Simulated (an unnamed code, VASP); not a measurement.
# CuCl in VASP and in the unnamed code

Contents of INCAR:

```
SYSTEM = CuCl
PREC     = Accurate       ! precision mode
ENCUT    = 520            ! plane-wave cutoff, eV
EDIFF    = 1E-6           ! SCF threshold, eV
ISMEAR   = 0              ! smearing method
SIGMA    = 0.1            ! smearing width, eV
LREAL    = .FALSE.        ! projectors in reciprocal space
LASPH    = .TRUE.         ! aspherical terms in the spheres
NELM     = 150            ! most SCF steps
ALGO     = Normal         ! electronic algorithm
ISIF     = 2              ! what is computed and relaxed
LWAVE    = .FALSE.        ! write WAVECAR
LCHARG   = .FALSE.        ! write CHGCAR
ISPIN    = 2              ! spin polarisation
MAGMOM   = 1 0            ! initial moments
LORBIT   = 11             ! projections on sites
LMAXMIX  = 4              ! l up to which the mixer works
GGA      = PE             ! functional
NBANDS   = 20             ! bands
```

The input KPOINTS:

```
Automatic mesh
0
G
  6 6 6
  0 0 0
```

The input POSCAR:

```
CuCl
1.0
    1.9052976451      1.1000241083      3.0543332198
   -1.9052976451      1.1000241083      3.0543332198
    0.0000000000     -2.2000482165      3.0543332198
Cu Cl
1 1
Direct
    0.0113060300      0.0113060300      0.0113060300
    0.7556926400      0.7556926400      0.7556926400
```

Input for the unnamed code:

```yaml
crystal:
  lattice:
    - [1.9052976451, 1.1000241083, 3.0543332198]
    - [-1.9052976451, 1.1000241083, 3.0543332198]
    - [0.0, -2.2000482165, 3.0543332198]
  atoms:
    - { symbol: Cu, position: [0.01130603, 0.01130603, 0.01130603], spin: 1.0 }
    - { symbol: Cl, position: [0.75569264, 0.75569264, 0.75569264] }
basis:
  ecutwfc: 420
kpoints:
  mp_grid: { grid: [6, 6, 6] }
hamiltonian:
  xc: pbe
scf:
  occupations: { method: gaussian, width: 0.1 }
  lower_state_search: "off"
output:
  forces: true
  stress: true
  eigenvalues: true
  populations: true
magnetization:
  spin_polarized: true
```

The cell is a database's computed one.

Alike in both runs: task single point; functional PBE; k mesh 6 × 6 × 6; occupations gaussian, width 0.1 eV; collinear spin.

```csv
,VASP,unnamed code
version,VASP 6.6.1,unnamed code
potentials or method,"VASP PAW PBE potentials, release 64 (Cu, Cl)","scalar-relativistic, plane waves, PAW"
plane-wave cutoff (eV),520,420
valence electrons in the cell,18,26
```

|  | VASP | unnamed code | unnamed code less VASP |
| --- | --- | --- | --- |
| gap on the k mesh at the Fermi level (eV) | 0.59 | 0.58 | -0.007 |
| least direct gap on the mesh (eV) | 0.59 | 0.58 | -0.007 |
| pressure (GPa) | 2.1 | 2.0 | -0.10 |
| largest component of the traceless stress (GPa) | 0.15 | 0.17 | +0.020 |
| rms of the force components (eV/Å) | 0.011 | 0.011 | -0.0001 |
| net moment per atom (μB) | 0.00 | 0.00 | 0.000 |

Atom by atom the forces differ by 0.000 eV/Å (rms over components). The two sets of potentials don't hold the same shells in valence. The unnamed code warned: «seeded_moment_not_kept».

A hybrid or GW would open this gap; PBE tends to underestimate it.

How long it took:

|  | VASP | unnamed code |
| --- | --- | --- |
| wall time | not given | 9.7 s |
| run on | 1 core | 1 thread |
| processor | Intel Xeon Platinum 8488C (Sapphire Rapids) | Intel Xeon Platinum 8488C (Sapphire Rapids) |
| launch command | `mpirun -np 1 vasp_std > vasp.out` | `dft run input.yaml --threads 1 --pin off --max-ram 2560MiB --backend cpu --events-out ev --progress --plain --runs-dir out` |

Each time is that of a single run on a host shared with other jobs, which can slow it. A time includes anything else that the run computed. The unnamed code was a development build.
